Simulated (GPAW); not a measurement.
The system is TiSe2.

```
Se Ti
1.0
     3.53600    0.00000    0.00000
    -1.76800    3.06227    0.00000
     0.00000    0.00000    6.00400
Se Ti
2 1
Direct
  0.66667 0.33333 0.74480
  0.33333 0.66667 0.25520
  0.00000 0.00000 0.00000
```

Program: GPAW 26.7.0. Alike in all runs: task single point; no spin polarisation; cell as given; k mesh 7 × 7 × 4; smearing fermi-dirac 0.01 eV.

Order these runs on this cell by their band gap on the k mesh, lowest first.
A. level PBE+U; potentials or basis GPAW PAW data sets (gpaw-data 1.2.1), pw; U Ti d U = 3 eV; cutoff (eV) 500
B. level LDA+U; potentials or basis JTH PAW 2.0, LDA, pw; U Ti d U = 8 eV; cutoff (eV) 450; data set Se jth, Ti jth
C. level PBE+U; potentials or basis GPAW PAW data sets (gpaw-data 1.2.1), pw; U Ti d U = 8 eV; cutoff (eV) 500

A (metal), C (0.64 eV), B (0.95 eV).

Caveats: an odd mesh through Γ misses points on the zone boundary, where band edges often lie (some runs); U without spin polarisation on a metal has little footing (some runs); the program truncates these outside data sets (some runs).

Wall times with 3 atoms in the input: PBE+U single point (2 runs), 23 to 32 s each; LDA+U single point, 29 s. They ran on one thread of Arm Neoverse N1 or Arm Neoverse V1. The times give a sense of scale, and aren't a controlled comparison. The hosts were shared with other jobs, which can slow a run.
